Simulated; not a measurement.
**HgS under changes of volume**

One of the cells (25.047 Å³/atom); the others are scaled copies at fixed shape and fractional positions:

```
Hg S
1.0
     0.00000    2.92585    2.92585
     2.92585    0.00000    2.92585
     2.92585    2.92585    0.00000
Hg S
1 1
Direct
  0.00000 0.00000 0.00000
  0.75000 0.75000 0.75000
```

Measurements of this composition are mostly on another form, of space group No. 152.

* Program: an electronic-structure code
* Functional: PBEsol
* Dispersion: D4
* Potentials or basis: built-in PAW
* Cutoff: 420 eV (not typed: the program's choice for these potentials)
* k mesh: 8 × 8 × 8
* Occupations: fermi-dirac, width 0.05 eV
* Spin: no spin polarisation

```csv
volume (Å³/atom),energy over the lowest point (meV/atom),pressure (GPa)
23.544,15.85,4.1
24.045,5.83,2.4
24.546,0.72,0.9
25.047,0.00,-0.4
25.548,3.15,-1.6
26.049,?,?
26.550,19.42,-3.5
```

**Question.** What does the run at 26.049 Å³/atom give?

**Answer.** Energy over the lowest point 9.76 meV/atom; pressure -2.6 GPa.

Worked out: A Birch-Murnaghan fit of order 3 (a polynomial in V^(-2/3)) to the other rows has its minimum at 24.88 Å³/atom with B0 = V·E''(V) = 64 GPa and B' = 4.9. It gives 9.75 meV/atom at 26.049 Å³/atom, against the run's 9.76, and -dE/dV = -2.6 GPa, against -2.6.

Energies are extrapolated to zero smearing.

Caveats: pairwise dispersion overbinds metals, which lowers pressure and volume; the PAW data sets come from PBE, with cores solved anew for the run's functional, which leaves a small shift of forces and pressure.

Timing: 7 timed runs behind this (PBEsol+D4 single point; inputs of 2 atoms) took 1.4 to 1.9 s of wall time each (median 1.4 s), on 2 threads of Arm Neoverse V1. Launch command: `dft run input.yaml --threads 2 --pin off --max-ram 5120MiB --backend cpu --events-out ev --progress --plain --runs-dir out`. The hosts were shared, so the times are rough. The program was a development build.
